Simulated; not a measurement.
# NbMoW (Fmm2): notebook

One crystal, NbMoW, is run at these levels: LDA; tasks: single point, equation of state.

Everything below comes from runs of the program. Logs are shortened: lines on timing, memory, paths and dates and some standing lists are left out, and cuts for length are marked.

## (1) The crystal as given

It takes space group Fmm2 (No. 42, orthorhombic). Conventional cell: a = 3.209 Å, b = 4.546 Å, c = 13.616 Å, α = 90.00°, β = 90.00°, γ = 90.00°. W (site symmetry mm2) has 2 Mo at 2.70 Å and 4 W at 2.78 Å and 2 Nb at 2.82 Å as nearest neighbours. Mo (site symmetry mm2) has 2 W at 2.70 Å and 4 Mo at 2.78 Å and 2 Nb at 2.81 Å as nearest neighbours. Nb (site symmetry mm2) has 4 Nb at 2.78 Å and 2 Mo at 2.81 Å and 2 W at 2.82 Å as nearest neighbours.

The cell comes from a database or a generator and needn't be the stable form of this composition.

## (2) Single point, LDA, 15.56 Å³/atom (volume scaled by 0.94)

Input file input.yaml:

```yaml
crystal:
  lattice:
    - [0.0, 2.2267579572, 6.6691897178]
    - [1.571533547, 0.0, 6.6691897178]
    - [1.571533547, 2.2267579572, 0.0]
  atoms:
    - { symbol: W, position: [0.66307042, 0.66307042, 0.33692958] }
    - { symbol: Mo, position: [0.00325105, 0.00325105, 0.99674895] }
    - { symbol: Nb, position: [0.33367754, 0.33367754, 0.66632246] }
hamiltonian:
  xc: lda
  pseudopotentials: { kind: paw }
kpoints:
  mp_grid: { grid: [10, 10, 10] }
scf:
  occupations: { method: fermi_dirac, width: 0.05 }
output:
  forces: true
  stress: true
  eigenvalues: true
```

Potentials or basis: built-in PAW.

Run with:

```sh
dft run input.yaml --threads 2 --pin off --max-ram 5632MiB --backend cpu --events-out ev --progress --plain --runs-dir out
```

The log of the run:

```text
Warning: RAYON_NUM_THREADS=2 ignored (pool sized by the plan → 2); use --threads N
basis.fft_grid_basis auto: the FFT boxes are laid along the combinations [[1, -1, 0], [0, 1, 0], [0, 0, 1]] of the cell's own vectors, 2.725, 6.852 and 2.725 Å long. The dense box has 20×48×20 points. Along the cell's own vectors, as sized, it would have 48×48×20, 2.40 times as many. basis.fft_grid_basis: typed keeps the cell's own vectors: state it where this run's energies or levels are differenced outside the engine with another run's, or held beside a run that keeps those vectors.
Engine: dft, aarch64-unknown-linux-gnu
Pseudopotentials: kind: paw
Pseudopotential: W, paw, valence charge 14, recommended cutoff 420 eV (normal), W.paw
Pseudopotential: Mo, paw, valence charge 14, recommended cutoff 420 eV (normal), Mo.paw
Pseudopotential: Nb, paw, valence charge 13, recommended cutoff 420 eV (normal), Nb.paw
Functional definition: SPW92
  exchange = slater_x
  correlation = pw_c
Crystal: 3 atoms, lattice volume = 46.677 Å³
Basis set: ecut = 420 eV, 933 PW (Γ), FFT grids on a1−a2, a2, a3
Bands: 25, of which v1, the nominal top of the filled ones, is band 21 counted from 1 (20 counted from 0)
Symmetry: 4 space group operations
Space group: Fmm2 (ITA 42), of the structure as read, at distance tolerance 3.6e-5 Å
k-points: 171 of 1000 (time reversal used)
Non-local potential: W, projectors of the file, l = 0: 3, l = 1: 2, l = 2: 2, l = 3: 1
Non-local potential: Mo, projectors of the file, l = 0: 3, l = 1: 2, l = 2: 2, l = 3: 1
Non-local potential: Nb, projectors of the file, l = 0: 3, l = 1: 2, l = 2: 2, l = 3: 1
PAW form: soft (Blöchl's): semilocal exchange-correlation on the pseudo side does not see the compensation charge
PAW frozen core: W, regenerated for the run's functional, and the local potential with it (the file was generated under x = pbe(κ = 0.804, μ = 0.2195149727645171), c = pbe(β = 0.06672455060314922))
PAW frozen core: Mo, regenerated for the run's functional, and the local potential with it (the file was generated under x = pbe(κ = 0.804, μ = 0.2195149727645171), c = pbe(β = 0.06672455060314922))
PAW frozen core: Nb, regenerated for the run's functional, and the local potential with it (the file was generated under x = pbe(κ = 0.804, μ = 0.2195149727645171), c = pbe(β = 0.06672455060314922))
PAW one-centre angular grid: W, 590 points (default); XC on 64 Gauss nodes
PAW one-centre angular grid: Mo, 590 points (default); XC on 64 Gauss nodes
PAW one-centre angular grid: Nb, 590 points (default); XC on 64 Gauss nodes
Initial density: superposition of atomic densities (neutral atoms: chi_scale 0, normalization atom), corrected by the library's trained network
Initial wavefunctions: pseudopotential atomic-orbital guess
Functional: x = slater, c = lda
SCF iter   1: F=—  HF=-19415.533628 eV  |F-HF|=—  |Δ(HF+E_count)|=         —  Δρ=1.03e-2  dr2=1.67e-1  ethr=1.77e-3  ⟨swp⟩=5.1  Hψ=18106  notcnv=0
preconditioner: auto → Kerker (q_TF=auto, 2.670 Å⁻¹)  [metal: Δε(μ)=0.016 eV  Ē_g=4.777 eV  σ=0.050 eV  W_gap=0.08  n_scr=12 (ndim 8)  ℏωp=22.4 eV  f_vac=0.000  D(μ)=1.17/eV (n_scr^D=4)]
SCF iter   2: F=—  HF=-19415.522784 eV  |F-HF|=—  |Δ(HF+E_count)|=   1.08e-2  Δρ=5.45e-3  dr2=4.96e-2  ethr=4.07e-4  ⟨swp⟩=1.0  Hψ=5644  notcnv=0
SCF iter   3: F=—  HF=-19415.518148 eV  |F-HF|=—  |Δ(HF+E_count)|=   4.64e-3  Δρ=6.13e-4  dr2=4.42e-4  ethr=1.21e-4  ⟨swp⟩=1.6  Hψ=4515  notcnv=0  defer=2
SCF iter   4: F=—  HF=-19415.517996 eV  |F-HF|=—  |Δ(HF+E_count)|=   1.52e-4  Δρ=1.47e-4  dr2=5.00e-5  ethr=1.08e-6  ⟨swp⟩=2.0  Hψ=5597  notcnv=0  defer=2
SCF iter   5: F=—  HF=-19415.517989 eV  |F-HF|=—  |Δ(HF+E_count)|=   6.66e-6  Δρ=3.98e-5  dr2=1.17e-6  ethr=1.22e-7  ⟨swp⟩=2.0  Hψ=5286  notcnv=0  defer=11
SCF iter   6: F=-19415.517989 eV  HF=-19415.517989 eV  |F-HF|=1.03e-8  |Δ(HF+E_count)|=   1.91e-7  Δρ=6.34e-6  dr2=1.86e-8  ethr=2.44e-10  ⟨swp⟩=6.1  Hψ=18376  notcnv=0
SCF 1 converged in 6 iterations: F = -19415.517989 eV  dr2 = 1.86e-8
SCF converged after 6 iterations
Free energy (F): -19415.517989 eV
Harris-Foulkes:  -19415.517989 eV  (|F-HF|=1.03e-8)
Internal energy: -19415.507423 eV  (E = F + TS)
E sigma→0 (E₀):  -19415.512706 eV
Entropy (-TS):   -0.010565 eV (-3.522 meV/atom)
Fermi energy:    21.286263 eV
--- Per-component energies (eV) ---
  E_band       = -165.052167
  E_kinetic    = 1294.800800
  E_local      = -2018.959509  (includes V_loc(G=0)·N_el)
  E_nonlocal   = 279.541646
  E_hartree    = 676.562880
  E_xc         = -624.811926
  E_vxc        = -684.049023  (∫ρ·V_xc dr)
  E_paw        = -14364.836142  (= ΣΔE_a)
  E_vpaw       = -389.511952  (= ΣTr[D̂ρ^β])
  E_aug_tail   = -0.000027  (compensation charges beyond the density's cutoff)
  E_ewald      = -4658.986810
  E_core_change = 1.181663  (= ΣΔE_core)
  E_smearing   = -0.010565  (= −TS)
  E_closure    = -0.000000  (closes the sum)
  Σ components = -19415.517989   (vs F -19415.517989, Δ=0.00e0)
--- Forces (eV/Å), atoms counted from 1 ---
  atom   1  W      0.00000000     0.00000000     0.31815895
  atom   2  Mo     0.00000000     0.00000000    -0.34050290
  atom   3  Nb     0.00000000     0.00000000     0.02229567
  max |Σ_I F_I| component: 4.83e-5 eV/Å
--- Stress (GPa, compression-positive) ---
        3.972221       0.000000       0.000000
        0.000000       3.995278       0.000000
        0.000000       0.000000       4.202069
  P = ⅓ Tr σ = 4.0565 GPa (40.565 kbar)
--- Band table (eV; the first three rows and the last of 171) ---
  k-point 0: bands = ["-52.2904", "-39.3312", "-32.8657", "-16.6819", "-16.1756", "-15.9306", "-13.4993", "-13.0152", "-12.7990", "-9.0551", "-8.3248", "-8.0300", "13.3651", "16.0274", "16.9393", "18.4057", "19.1882", "20.5040", "20.6063", "20.7828", "20.8041", "21.2764", "23.2253", "23.3763", "23.7779"]
  k-point 1: bands = ["-52.2834", "-39.3182", "-32.8452", "-16.6685", "-16.2376", "-15.9781", "-13.4839", "-13.0762", "-12.8464", "-9.0397", "-8.4200", "-8.0979", "13.7353", "16.3567", "17.2608", "18.4539", "19.2360", "20.1178", "20.4495", "20.5860", "20.7893", "21.0747", "23.0297", "23.2192", "23.6787"]
  k-point 2: bands = ["-52.2649", "-39.2838", "-32.7913", "-16.6337", "-16.4573", "-16.0367", "-13.4487", "-13.2996", "-12.8985", "-8.9982", "-8.7610", "-8.1694", "14.7029", "17.0352", "17.7770", "18.5007", "19.1929", "19.5671", "19.8713", "20.2605", "20.3798", "22.0607", "22.7644", "23.0720", "23.5769"]
  k-point 170: bands = ["-52.2904", "-39.3313", "-32.8656", "-16.6894", "-16.1758", "-15.9306", "-13.4799", "-13.0147", "-12.7990", "-9.0724", "-8.3255", "-8.0300", "13.9066", "15.6499", "16.3728", "18.2135", "19.7522", "20.2785", "20.3893", "20.5346", "21.2346", "22.5169", "22.7460", "23.3475", "23.3932"]
```

It took 6.6 s on 2 threads of Arm Neoverse V2, shared host; peak memory 0.48 GiB.

What came out:

- Free energy: -19415.5180 eV
- Pressure: 4.1 GPa
- Largest force: 0.341 eV/Å
- Band gap on the k mesh: none (metal or under the smearing width)

Caveat: the PAW data sets come from PBE, with cores solved anew for the run's functional, which leaves a small shift of forces and pressure.

## (3) Single point, LDA, 15.89 Å³/atom (volume scaled by 0.96)

input.yaml, as its differences from that of step 2:

```diff
@@ -2,5 +2,5 @@
   lattice:
-    - [0.0, 2.2267579572, 6.6691897178]
-    - [1.571533547, 0.0, 6.6691897178]
-    - [1.571533547, 2.2267579572, 0.0]
+    - [0.0, 2.242439868, 6.71615739]
+    - [1.5826010493, 0.0, 6.71615739]
+    - [1.5826010493, 2.242439868, 0.0]
   atoms:
@@ -20 +20,5 @@
   eigenvalues: true
+  write_density: true
+  write_potential: true
+  elf: true
+  volumetric_format: npy
```

Potentials or basis: built-in PAW.

Run with:

```sh
dft run input.yaml --threads 2 --pin off --max-ram 5632MiB --backend cpu --events-out ev --progress --plain --runs-dir out
```

Wall time 9.5 s (2 threads of Arm Neoverse V2, shared host); peak memory 0.49 GiB.

It converged, with:

```yaml
Free_energy: -19415.5247 eV
Pressure: -1.8 GPa
Largest_force: 0.255 eV/Å
Band_gap_on_the_k_mesh: none (metal or under the smearing width)
```

Caveat: the PAW data sets come from PBE, with cores solved anew for the run's functional, which leaves a small shift of forces and pressure.

## (4) Single point, LDA, 16.22 Å³/atom (volume scaled by 0.98)

input.yaml, as its differences from that of step 3:

```diff
@@ -2,5 +2,5 @@
   lattice:
-    - [0.0, 2.242439868, 6.71615739]
-    - [1.5826010493, 0.0, 6.71615739]
-    - [1.5826010493, 2.242439868, 0.0]
+    - [0.0, 2.2579054592, 6.7624771805]
+    - [1.5935158842, 0.0, 6.7624771805]
+    - [1.5935158842, 2.2579054592, 0.0]
   atoms:
@@ -20,5 +20 @@
   eigenvalues: true
-  write_density: true
-  write_potential: true
-  elf: true
-  volumetric_format: npy
```

Run with:

```sh
dft run input.yaml --threads 2 --pin off --max-ram 5632MiB --backend cpu --events-out ev --progress --plain --runs-dir out
```

Run time: 6.7 s. Hardware: 2 threads of Arm Neoverse V2, shared host; peak memory 0.49 GiB.

Results (log left out):

```
Free energy            : -19415.4970 eV
Pressure               : -7.0 GPa
Largest force          : 0.192 eV/Å
Band gap on the k mesh : none (metal or under the smearing width)
```

Caveat: the PAW data sets come from PBE, with cores solved anew for the run's functional, which leaves a small shift of forces and pressure.

## (5) Single point, LDA, 16.55 Å³/atom

input.yaml, as its differences from that of step 4:

```diff
@@ -2,5 +2,5 @@
   lattice:
-    - [0.0, 2.2579054592, 6.7624771805]
-    - [1.5935158842, 0.0, 6.7624771805]
-    - [1.5935158842, 2.2579054592, 0.0]
+    - [0.0, 2.27316204, 6.80817098]
+    - [1.60428321, 0.0, 6.80817098]
+    - [1.60428321, 2.27316204, 0.0]
   atoms:
@@ -20 +20,5 @@
   eigenvalues: true
+  write_density: true
+  write_potential: true
+  elf: true
+  volumetric_format: npy
```

Run with:

```sh
dft run input.yaml --threads 2 --pin off --max-ram 5632MiB --backend cpu --events-out ev --progress --plain --runs-dir out
```

Run time: 9.8 s. Hardware: 2 threads of Arm Neoverse V2, shared host; peak memory 0.5 GiB.

It converged, with:

| Property | Result |
| --- | --- |
| Free energy | -19415.4385 eV |
| Pressure | -11.8 GPa |
| Largest force | 0.136 eV/Å |
| Band gap on the k mesh | none (metal or under the smearing width) |

Caveat: the PAW data sets come from PBE, with cores solved anew for the run's functional, which leaves a small shift of forces and pressure.

## (6) Single point, LDA, 16.88 Å³/atom (volume scaled by 1.02)

input.yaml, as its differences from that of step 5:

```diff
@@ -2,5 +2,5 @@
   lattice:
-    - [0.0, 2.27316204, 6.80817098]
-    - [1.60428321, 0.0, 6.80817098]
-    - [1.60428321, 2.27316204, 0.0]
+    - [0.0, 2.288216532, 6.853259519]
+    - [1.6149079118, 0.0, 6.853259519]
+    - [1.6149079118, 2.288216532, 0.0]
   atoms:
```

Potentials or basis: built-in PAW.

Run with:

```sh
dft run input.yaml --threads 2 --pin off --max-ram 5632MiB --backend cpu --events-out ev --progress --plain --runs-dir out
```

Run time: 9.8 s. Hardware: 2 threads of Arm Neoverse V2, shared host; peak memory 0.5 GiB.

Results (log left out):

```yaml
Free_energy: -19415.3523 eV
Pressure: -16.0 GPa
Largest_force: 0.083 eV/Å
Band_gap_on_the_k_mesh: none (metal or under the smearing width)
```

Caveat: the PAW data sets come from PBE, with cores solved anew for the run's functional, which leaves a small shift of forces and pressure.

## (7) Single point, LDA, 17.21 Å³/atom (volume scaled by 1.04)

input.yaml, as its differences from that of step 6:

```diff
@@ -2,5 +2,5 @@
   lattice:
-    - [0.0, 2.288216532, 6.853259519]
-    - [1.6149079118, 0.0, 6.853259519]
-    - [1.6149079118, 2.288216532, 0.0]
+    - [0.0, 2.3030754972, 6.8977624512]
+    - [1.6253946206, 0.0, 6.8977624512]
+    - [1.6253946206, 2.3030754972, 0.0]
   atoms:
```

Run with:

```sh
dft run input.yaml --threads 2 --pin off --max-ram 5632MiB --backend cpu --events-out ev --progress --plain --runs-dir out
```

Wall time 9.9 s (2 threads of Arm Neoverse V2, shared host); peak memory 0.51 GiB.

Results (log left out):

| Quantity | Value |
| --- | --- |
| Free energy | -19415.2412 eV |
| Pressure | -19.8 GPa |
| Largest force | 0.062 eV/Å |
| Band gap on the k mesh | none (metal or under the smearing width) |

Caveat: the PAW data sets come from PBE, with cores solved anew for the run's functional, which leaves a small shift of forces and pressure.

## (8) Single point, LDA, 17.55 Å³/atom (volume scaled by 1.06)

input.yaml, as its differences from that of step 7:

```diff
@@ -2,5 +2,5 @@
   lattice:
-    - [0.0, 2.3030754972, 6.8977624512]
-    - [1.6253946206, 0.0, 6.8977624512]
-    - [1.6253946206, 2.3030754972, 0.0]
+    - [0.0, 2.3177451634, 6.9416984285]
+    - [1.6357477317, 0.0, 6.9416984285]
+    - [1.6357477317, 2.3177451634, 0.0]
   atoms:
```

Run with:

```sh
dft run input.yaml --threads 2 --pin off --max-ram 5632MiB --backend cpu --events-out ev --progress --plain --runs-dir out
```

Run time: 10 s. Hardware: 2 threads of Arm Neoverse V2, shared host; peak memory 0.51 GiB.

The run converged. Its results:

| Item | Value |
| --- | --- |
| Free energy | -19415.1078 eV |
| Pressure | -23.2 GPa |
| Largest force | 0.087 eV/Å |
| Band gap on the k mesh | none (metal or under the smearing width) |

Caveat: the PAW data sets come from PBE, with cores solved anew for the run's functional, which leaves a small shift of forces and pressure.

## (9) Equation of state, LDA

Potentials or basis: built-in PAW.

This step only gathers the single runs of the series.

Results:

```yaml
Equilibrium_volume: 15.78 Å³/atom
Bulk_modulus_at_fixed_shape_and_positions: 273 GPa
Pressure_derivative_of_the_bulk_modulus: 4.1
```

Energy against volume, from the lowest point:
```csv
volume (Å³/atom),energy (meV/atom)
15.559,2.23
15.890,0.00
16.221,9.22
16.552,28.71
16.883,57.45
17.214,94.49
17.545,138.98
```

Caveat: the cell was scaled at fixed shape and fractional positions, which overstates the stiffness of a crystal with free parameters, most of all of layers and chains.
